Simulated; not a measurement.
Input and command of a calculation (plane waves; scalar-relativistic PAW potentials unless the input names others):

```yaml
crystal:
  lattice:
    - [3.1281886271, 0.0, 0.0]
    - [0.0, 4.4239267821, 0.0]
    - [0.0, 0.0, 17.8345500721]
  atoms:
    - { symbol: Zn, position: [0.5, 0.5, 0.2466467487] }
    - { symbol: Zn, position: [0.5, 0.0, 0.1283532513] }
    - { symbol: Au, position: [0.0, 0.0, 0.0054117125] }
    - { symbol: Au, position: [0.0, 0.5, 0.1227139352] }
    - { symbol: Au, position: [0.5, 0.5, 0.5054117125] }
    - { symbol: Zn, position: [0.5, 0.0, 0.3767889558] }
    - { symbol: Au, position: [0.0, 1.0, 0.2522860648] }
    - { symbol: Au, position: [0.0, 0.5, 0.3695882875] }
    - { symbol: Au, position: [0.5, 0.5, 0.7522860648] }
    - { symbol: Au, position: [0.5, 1.0, 0.6227139352] }
    - { symbol: Zn, position: [0.0, 1.0, 0.4982110442] }
    - { symbol: Zn, position: [0.0, 0.5, 0.6283532513] }
    - { symbol: Zn, position: [0.5, 0.5, -0.0017889558] }
    - { symbol: Au, position: [0.5, 1.0, 0.8695882875] }
    - { symbol: Zn, position: [0.0, 0.0, 0.7466467487] }
    - { symbol: Zn, position: [0.0, 0.5, 0.8767889558] }
basis:
  ecutwfc: 420
kpoints:
  mp_grid: { grid: [12, 8, 2] }
hamiltonian:
  xc: pbesol
  hubbard: { sites: [{ species: Au, l: d, u_eff: 40.0 }] }
scf:
  occupations: { method: gaussian, width: 0.1 }
  max_iter: 80
output:
  forces: true
  eigenvalues: true
  stress: true
```

```bash
dft run input.yaml --threads 2 --pin off --max-ram 5120MiB --backend cpu --events-out ev --progress --plain --runs-dir out
```

Abridged log:
```
Zn: projections on atomic orbitals take those of the free atom [Ar] 3d10 4s2, of charge +0.00 (hamiltonian.pseudopotentials.projection_atoms); the dataset's partial waves leave at most 6.8e-7 of an orbital's norm unspanned inside its sphere
Au: projections on atomic orbitals take those of the free atom [Kr 4d10 4f14] 5s2 5p6 5d10 6s1, of charge +0.00 (hamiltonian.pseudopotentials.projection_atoms); the dataset's partial waves leave at most 9.9e-5 of an orbital's norm unspanned inside its sphere
Pseudopotentials: kind: paw
Pseudopotential: Zn, paw, valence charge 12, recommended cutoff 420 eV (normal)
Pseudopotential: Au, paw, valence charge 19, recommended cutoff 420 eV (normal)
Functional definition: PBEsol
Crystal: 16 atoms, lattice volume = 246.810 Å³
Basis set: ecut = 420 eV, 4843 PW (Γ), exchange–correlation on 48×60×240 points (8 copies of the dense FFT grid, shifted against one another)
Bands: 149, of which v1, the nominal top of the filled ones, is band 124 counted from 1 (123 counted from 0)
Symmetry: 16 space group operations
Space group: Imma (ITA 74), of the structure as read, at distance tolerance 6.3e-5 Å
k-points: 70 of 192
Initial density: superposition of atomic densities (chi_scale 0.1, normalization cell, long waves of neutral atoms under a Hubbard term (reshape's long-wave potential 0.02 eV rms, cloud 2.58 Å wide))
Initial wavefunctions: pseudopotential atomic-orbital guess
Functional: x = pbesol(κ = 0.804, μ = 0.12345679), c = pbesol(β = 0.046)
SCF iter   1: F=—  HF=-130298.218092 eV  |F-HF|=—  |Δ(HF+E_count)|=         —  Δρ=7.62e-2  dr2=1.39e1  ethr=3.10e-3  ⟨swp⟩=5.3  Hψ=34101  notcnv=0  defer=282
SCF iter   2: F=—  HF=-130294.504388 eV  |F-HF|=—  |Δ(HF+E_count)|=    3.71e0  Δρ=2.79e-2  dr2=3.40e0  ethr=3.10e-3  ⟨swp⟩=2.0  Hψ=16068  notcnv=0  defer=1299
SCF iter   3: F=—  HF=-130293.297332 eV  |F-HF|=—  |Δ(HF+E_count)|=    1.21e0  Δρ=1.88e-2  dr2=1.24e0  ethr=1.37e-3  ⟨swp⟩=2.0  Hψ=16032  notcnv=0  defer=1312
SCF iter   4: F=—  HF=-130292.922524 eV  |F-HF|=—  |Δ(HF+E_count)|=   3.75e-1  Δρ=8.39e-3  dr2=1.45e-1  ethr=4.99e-4  ⟨swp⟩=2.3  Hψ=16023  notcnv=0  defer=1312
SCF iter   5: F=—  HF=-130292.906852 eV  |F-HF|=—  |Δ(HF+E_count)|=   1.57e-2  Δρ=1.35e-3  dr2=9.43e-3  ethr=5.86e-5  ⟨swp⟩=2.0  Hψ=15345  notcnv=0  defer=1311
SCF iter   6: F=—  HF=-130292.904679 eV  |F-HF|=—  |Δ(HF+E_count)|=   2.17e-3  Δρ=6.74e-4  dr2=1.48e-3  ethr=3.80e-6  ⟨swp⟩=2.0  Hψ=13278  notcnv=0  defer=1311
SCF iter   7: F=—  HF=-130292.905234 eV  |F-HF|=—  |Δ(HF+E_count)|=   5.56e-4  Δρ=8.55e-4  dr2=1.17e-3  ethr=5.98e-7  ⟨swp⟩=2.0  Hψ=12758  notcnv=0  defer=1311
SCF iter   8: F=—  HF=-130292.904446 eV  |F-HF|=—  |Δ(HF+E_count)|=   7.88e-4  Δρ=1.49e-4  dr2=1.05e-4  ethr=4.73e-7  ⟨swp⟩=2.0  Hψ=12735  notcnv=0  defer=1311
SCF iter   9: F=—  HF=-130292.904423 eV  |F-HF|=—  |Δ(HF+E_count)|=   2.33e-5  Δρ=1.01e-4  dr2=2.24e-5  ethr=4.24e-8  ⟨swp⟩=2.0  Hψ=12740  notcnv=0  defer=1311
SCF iter  10: F=—  HF=-130292.904428 eV  |F-HF|=—  |Δ(HF+E_count)|=   5.38e-6  Δρ=1.33e-5  dr2=2.95e-6  ethr=9.04e-9  ⟨swp⟩=2.0  Hψ=12675  notcnv=0  defer=1311
SCF iter  11: F=—  HF=-130292.904428 eV  |F-HF|=—  |Δ(HF+E_count)|=   4.44e-7  Δρ=5.21e-6  dr2=3.99e-7  ethr=1.19e-9  ⟨swp⟩=2.0  Hψ=9715  notcnv=0  defer=1311
SCF iter  12: F=-130292.904428 eV  HF=-130292.904428 eV  |F-HF|=1.46e-8  |Δ(HF+E_count)|=   6.09e-8  Δρ=1.68e-6  dr2=1.53e-8  ethr=4.03e-11  ⟨swp⟩=11.2  Hψ=55449  notcnv=0
SCF 1 converged in 12 iterations: F = -130292.904428 eV  dr2 = 1.53e-8
SCF converged after 12 iterations
Free energy (F): -130292.904428 eV
Harris-Foulkes:  -130292.904428 eV  (|F-HF|=1.46e-8)
Internal energy: -130292.891609 eV  (E = F + TS)
E sigma→0 (E₀):  -130292.898018 eV
Entropy (-TS):   -0.012819 eV (-0.801 meV/atom)
Fermi energy:    16.545127 eV
--- Forces (eV/Å), atoms counted from 1 ---
  atom   1  Zn     0.00000000     0.00000000    -0.09817520
  atom   2  Zn     0.00000000     0.00000000     0.09817520
  atom   3  Au     0.00000000     0.00000000    -0.03376712
  atom   4  Au     0.00000000     0.00000000     0.03071712
  atom   5  Au     0.00000000     0.00000000    -0.03376712
  atom   6  Zn     0.00000000     0.00000000     0.28696015
  atom   7  Au     0.00000000     0.00000000    -0.03071712
  atom   8  Au     0.00000000     0.00000000     0.03376712
  atom   9  Au     0.00000000     0.00000000    -0.03071712
  atom  10  Au     0.00000000     0.00000000     0.03071712
  atom  11  Zn     0.00000000     0.00000000    -0.28696015
  atom  12  Zn     0.00000000     0.00000000     0.09817520
  atom  13  Zn     0.00000000     0.00000000    -0.28696015
  atom  14  Au     0.00000000     0.00000000     0.03376712
  atom  15  Zn     0.00000000     0.00000000    -0.09817520
  atom  16  Zn     0.00000000     0.00000000     0.28696015
--- Stress (GPa, compression-positive) ---
        9.768407       0.000000       0.000000
        0.000000       9.016119       0.000000
        0.000000       0.000000       9.890913
  P = ⅓ Tr σ = 9.5585 GPa (95.585 kbar)
Occupation matrices written to <dir>
```

Problem. What should be changed?

Solution. The fault is an enormous or negative U (hamiltonian.hubbard: not typed → {"sites": [{"species": "Au", "l": "d", "u_eff": 40.0}]}, the first being the value of the sound run). Setting it back cures it. The run converged all the same, with an energy at zero smearing 896 meV/atom above the reference's (the Hamiltonian itself differs), pressure 9.56 GPa, largest force 0.287 eV/Å, no gap on the mesh, so convergence alone doesn't show that an input is right. A reference run on usual settings, whose relaxation ended at this geometry, converged, and the end of its own relaxation has pressure -0.67 GPa, largest force 0.007 eV/Å, no gap on the mesh (its cell was held, or driven to that pressure on purpose).

Time: 2.2 min on 2 threads of Arm Neoverse V1 (shared host), peak memory 2.9 GiB.